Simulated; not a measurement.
# WS2 (Tungstenite): the effect of strain

The system is WS2 (Tungstenite).

```
CELL_PARAMETERS angstrom
3.18000 0.00000 0.00000
-1.59000 2.75396 0.00000
0.00000 0.00000 12.00000
ATOMIC_POSITIONS crystal
W 0.66667 0.33333 0.75000
W 0.33333 0.66667 0.25000
S 0.66667 0.33333 0.37500
S 0.33333 0.66667 0.87500
S 0.66667 0.33333 0.12500
S 0.33333 0.66667 0.62500
```

Alike in all runs:

```yaml
Program: an electronic-structure code
Task: single point
Functional: PBE
Potentials_or_basis: built-in PAW
Cutoff: "420 eV (not typed: the program's choice for these potentials)"
k_mesh: 8 × 8 × 2
Occupations: fermi-dirac, width 0.05 eV
Spin: no spin polarisation
Kind_of_strain: uniaxial
```

```csv
strain,gap on the mesh (eV),pressure (GPa),largest force (eV/Å)
-0.04,0.90,10.0,1.43
-0.02,?,?,?
-0.01,1.14,4.1,0.44
0,1.19,2.3,0.13
0.01,1.23,0.6,0.17
0.02,1.27,-1.0,0.45
0.04,1.35,-3.9,0.99
```

Q: What does the run with strain -0.02 give?

A: gap on the mesh 1.10 eV; pressure 5.9 GPa; largest force 0.76 eV/Å.

Worked out: A parabola through the other rows of the gap on the mesh, of slope 7.06 eV per unit of strain there, gives 1.06 eV, against the run's 1.10. A parabola through the other rows of the pressure, of slope -193 GPa per unit of strain there, gives 6.0 GPa, against the run's 5.9. A parabola through the other rows of the largest force, of slope -30.4 eV/Å per unit of strain there, gives 0.58 eV/Å, against the run's 0.76.

Caveats: spin-orbit coupling is left out, which moves the levels of the heavy elements; this functional lacks dispersion, which binds the layers, so the pressure and a relaxed spacing across them are unreliable; forces of over 1 eV/Å show positions far from the minimum, so gaps and moduli don't describe the material at rest (some runs).

A k mesh can miss the band edges.

Timing: 7 timed runs behind this (PBE single point; inputs of 6 atoms) needed 1.6 to 2.2 s of wall time each (median 1.6 s), on 2 threads of Arm Neoverse V2. Launch command: `dft run input.yaml --threads 2 --pin off --max-ram 5632MiB --backend cpu --events-out ev --progress --plain --runs-dir out`. The hosts were shared, so the times are rough. The program was a development build.
